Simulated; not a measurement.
Starting structure of a cell relaxation (symmetry kept):

```
CELL_PARAMETERS angstrom
3.73330 0.00000 0.00000
-1.86665 3.23313 0.00000
0.00000 0.00000 6.09800
ATOMIC_POSITIONS crystal
Sc 0.00000 0.00000 0.00000
Cu 0.33333 0.66667 0.41260
S 0.33333 0.66667 0.77600
S 0.66667 0.33333 0.25420
```

Theory: DFT PBE, scalar-relativistic, plane waves, PAW.

Cutoff 420 eV; k points 9×9×6 on the computed 4-atom cell (Γ-centred); Gaussian smearing, width 0.02 eV; no spin polarisation.

Q: What does it relax to?

A: The volume decreases by 0.04 Å³/atom to 18.36 Å³/atom, and the energy falls by 5.2 meV/atom. Final structure:
```
CELL_PARAMETERS angstrom
3.75386 0.00000 0.00000
-1.87693 3.25094 0.00000
0.00000 0.00000 6.01668
ATOMIC_POSITIONS crystal
Sc 0.00000 0.00000 0.00258
Cu 0.33333 0.66667 0.40011
S 0.33333 0.66667 0.77901
S 0.66667 0.33333 0.26111
```

Cost: 1 run of about 1.7 core-minutes, on Arm Neoverse V1 (shared hosts).